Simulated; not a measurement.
# What moves the field gradients of KCdF₃?

Cell of run 1: a structure deposited in the COD, atoms as given.

Space group Pnma (No. 62); a = 6.1030, b = 8.6600, c = 6.1030 Å.

| site | Wyckoff | site symmetry | x | y | z |
| --- | --- | --- | --- | --- | --- |
| K | 4c | .m. | 0.0276 | 0.2500 | 0.9909 |
| Cd | 4b | -1 | 0.0000 | 0.0000 | 0.5000 |
| F9 | 4c | .m. | 0.4824 | 0.2500 | 0.0663 |
| F13 | 8d | 1 | 0.2885 | 0.0268 | 0.7111 |

One atom of each set is listed.

Relaxed positions (PBE, cell held):

K (0.0444, 0.2500, 0.9921)
Cd (0.0000, 0.0000, 0.5000)
F9 (0.4767, 0.2500, 0.0842)
F13 (0.2978, 0.0438, 0.7016)

All runs are DFT with the program (plane waves and PAW, scalar-relativistic unless spin–orbit coupling is named, Γ-centred meshes, Fermi–Dirac smearing where given) in this cell.

Run 1: PBE, atoms as given; 420 eV, 4×3×4 k-points, smearing 0.02 eV.
Run 2: PBE, atoms relaxed; 420 eV, 4×3×4 k-points, smearing 0.02 eV.
Run 3: r2SCAN, at the relaxed atoms; 500 eV, 4×3×4 k-points, smearing 0.02 eV.

| run | K V_zz (η) | Cd V_zz (η) | F13 V_zz (η) |
| --- | --- | --- | --- |
| 1 | 1.07 (0.64) | -1.15 (0.84) | 8.25 (0.01) |
| 2 | ? | ? | ? |
| 3 | -1.34 (0.56) | -0.80 (0.88) | 7.56 (0.02) |

V_zz in 10²¹ V/m²; 3 of the 4 sets of like atoms are followed.

Task: Estimate the row of run 2.

Result: K: -1.25 (0.57); Cd: -0.72 (0.92); F13: 8.30 (0.05). It lies nearest to run 3, from whose tensors on these sites it differs by 0.74 at most (largest principal value of the difference, on F13). Taken one at a time, the positions of the atoms (as given or relaxed) move the tensors on these sites by up to 1.27 (largest principal value of the change, on Cd), the functional (r2SCAN with its higher cutoff) by 0.74 (F13). On some sites the largest principal value moves to another axis from run to run, and the sign of V_zz can flip with it. On Cd V_xx and V_yy change places between runs (or their axes turn by over 50°), so η hides a larger change.

Without spin–orbit coupling (the program notes it for Cd) the gradients can shift by some per cent, and by up to a factor of two, as the program warns. Run 1: The values hang on the deposited positions: relaxing the atoms moves V_zz on Cd from -1.15 to -0.72.

Run times: 3 timed runs behind this (inputs of 20 atoms) took 67 s to 3.5 min of wall time each, on one thread of Arm Neoverse V1. Launch command: `dft run input.yaml --threads 1 --pin off --max-ram 3072MiB --backend cpu --events-out ev --progress --plain --runs-dir out`. The hosts were shared, and the program was a development build.
